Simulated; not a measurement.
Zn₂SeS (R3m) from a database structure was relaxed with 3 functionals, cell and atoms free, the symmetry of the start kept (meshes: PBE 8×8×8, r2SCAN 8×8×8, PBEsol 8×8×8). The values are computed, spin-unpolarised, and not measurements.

The PBEsol result:
```cif
data_structure
_symmetry_space_group_name_H-M 'R3m:H'
_symmetry_Int_Tables_number 160
_cell_length_a 3.8844
_cell_length_b 3.8844
_cell_length_c 19.0522
_cell_angle_alpha 90.000
_cell_angle_beta 90.000
_cell_angle_gamma 120.000
_cell_volume 248.95
loop_
_atom_site_label
_atom_site_type_symbol
_atom_site_symmetry_multiplicity
_atom_site_Wyckoff_symbol
_atom_site_fract_x
_atom_site_fract_y
_atom_site_fract_z
_atom_site_occupancy
Zn1 Zn 3 a 0.00000 0.00000 0.00392 1
Zn2 Zn 3 a 0.33333 0.66667 0.16293 1
Se1 Se 3 a 0.33333 0.66667 0.29101 1
S1 S 3 a 0.00000 0.00000 0.12548 1
```

Space group R3m (No. 160), trigonal; a = 3.884 Å, c = 19.052 Å in the conventional setting, 20.75 Å³ an atom. Zn has 1 S at 2.32 Å and 3 Se at 2.41 Å; Zn has 3 S at 2.35 Å and 1 Se at 2.44 Å; Se has 4 Zn at 2.41–2.44 Å; S has 4 Zn at 2.32–2.35 Å.

Task: Order the functionals by the relaxed volume, smallest first.
A. r2SCAN
B. PBE
C. PBEsol

Result: C (20.75 Å³/atom), A (21.12 Å³/atom), B (21.82 Å³/atom).

Task: What lattice does PBE give?

Result: a = 3.951 Å, c = 19.374 Å; the volume differs by +5.2 % from PBEsol's. Around Zn lie 1 S at 2.35 Å and 3 Se at 2.45 Å; around Zn lie 3 S at 2.39 Å and 1 Se at 2.48 Å; around Se lie 4 Zn at 2.45–2.48 Å (further sites aren't listed).

Task: What lattice does r2SCAN give?

Result: a = 3.908 Å, c = 19.162 Å; the volume differs by +1.8 % from PBEsol's. Around Zn lie 1 S at 2.33 Å and 3 Se at 2.42 Å; around Zn lie 3 S at 2.37 Å and 1 Se at 2.45 Å; around Se lie 4 Zn at 2.42–2.45 Å (further sites aren't listed).

Task: Held at the r2SCAN cell, what mean stress does PBE find, and does its sign point to its own minimum?

Result: Yes. PBE +2.21 GPa, and its relaxed volume is +3.3 % from r2SCAN's. Compression counts positive, so a positive stress asks for a larger cell.

Wall time of the runs with 4 atoms in the input: PBE band structure, 23 s; PBE relaxation, 77 s; PBEsol relaxation, 80 s; r2SCAN relaxation, 2.4 min. They ran on 2 threads of Arm Neoverse N1. Launch command: `dft run input.yaml --threads 2 --pin off --max-ram 2211MiB --backend cpu --events-out ev --progress --plain --runs-dir out`. This isn't a like-for-like benchmark. The hosts were shared with other jobs. The program was a development build.
